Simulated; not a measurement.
Theory: DFT PBE, scalar-relativistic, plane waves, PAW. All cells share a 420 eV cutoff and Γ-centred k meshes spaced at most about 0.3 Å⁻¹ (about 0.25 or finer for metals, 2π included). Collinear spin in cells that started with moments and kept them past the coarse steps, no spin elsewhere.

These are static total energies at zero pressure.

Compare these two cells of Sc2Al, each relaxed at this level.

A. (site moments Sc 0.3 (×2) μB)

```cif
data_structure
_symmetry_space_group_name_H-M 'P-6m2'
_symmetry_Int_Tables_number 187
_cell_length_a 3.2196
_cell_length_b 3.2196
_cell_length_c 14.8651
_cell_angle_alpha 90.000
_cell_angle_beta 90.000
_cell_angle_gamma 120.000
_cell_volume 133.44
loop_
_atom_site_label
_atom_site_type_symbol
_atom_site_symmetry_multiplicity
_atom_site_Wyckoff_symbol
_atom_site_fract_x
_atom_site_fract_y
_atom_site_fract_z
_atom_site_occupancy
Sc1 Sc 2 g 0.00000 0.00000 0.65967 1
Sc2 Sc 2 i 0.66667 0.33333 0.84146 1
Al1 Al 1 a 0.00000 0.00000 0.00000 1
Al2 Al 1 d 0.33333 0.66667 0.50000 1
```

B. (no spin)

```cif
data_structure
_symmetry_space_group_name_H-M 'P6_3/mmc'
_symmetry_Int_Tables_number 194
_cell_length_a 4.8987
_cell_length_b 4.8987
_cell_length_c 6.1598
_cell_angle_alpha 90.000
_cell_angle_beta 90.000
_cell_angle_gamma 120.000
_cell_volume 128.01
loop_
_atom_site_label
_atom_site_type_symbol
_atom_site_symmetry_multiplicity
_atom_site_Wyckoff_symbol
_atom_site_fract_x
_atom_site_fract_y
_atom_site_fract_z
_atom_site_occupancy
Sc1 Sc 2 a 0.00000 0.00000 0.00000 1
Sc2 Sc 2 d 0.33333 0.66667 0.75000 1
Al1 Al 2 c 0.33333 0.66667 0.25000 1
```

Task: Which form is favoured at zero pressure, and by what margin per atom?

Result: B is lower, by 242 meV/atom. A has space group P-6m2 (No. 187), 22.2 Å³/atom and no gap on its mesh; B has the Ni2In type, space group P6_3/mmc (No. 194), 21.3 Å³/atom and no gap. Counting all near atoms (those within 1.25 times the shortest distance at each site; a slash parts the counts of unlike sites), A has Sc 12, Al 12 and B has Sc 11/14, Al 11. Their magnetic states differ too. The denser one is the lower, and pressure would at first widen the difference. In A, Sc on its first site has 3 Al at 3.01 Å and 9 Sc at 3.22–3.28 Å; Sc on its second site is surrounded by 3 Al at 3.00 Å and 9 Sc at 3.22–3.28 Å; around Al on its first site lie 6 Sc at 3.00 Å and 6 Al at 3.22 Å; 1 more site not described. In B, Sc on a site of symmetry -3m is surrounded by 8 Sc at 3.08–3.22 Å and 6 Al at 3.22 Å; around Sc on a site of symmetry -6m2 lie 3 Al at 2.83 Å, 2 Al at 3.08 Å and 6 Sc at 3.22 Å; around Al lie 3 Sc at 2.83 Å and 8 Sc at 3.08–3.22 Å. Origin: A was invented; B is a Materials Project cell, relaxed.

The magnetic state reached may not be the lowest. With atoms moved at random, P6_3/mmc came back. Other cells relaxed within their symmetry can be saddle points. Some candidate types were left out of the draw beforehand, so a known form may be missing.

Of two of the runs behind this (PBE cell relaxation; inputs of 6 atoms), the shorter took 48 s of wall time and the longer 3.5 min, on one thread of Intel Xeon Platinum 8488C (Sapphire Rapids). Launch command: `dft run input.yaml --threads 1 --pin off --max-ram 2560MiB --backend cpu --events-out ev --progress --plain --runs-dir out`. The hosts were shared with other jobs. The program was a development build.
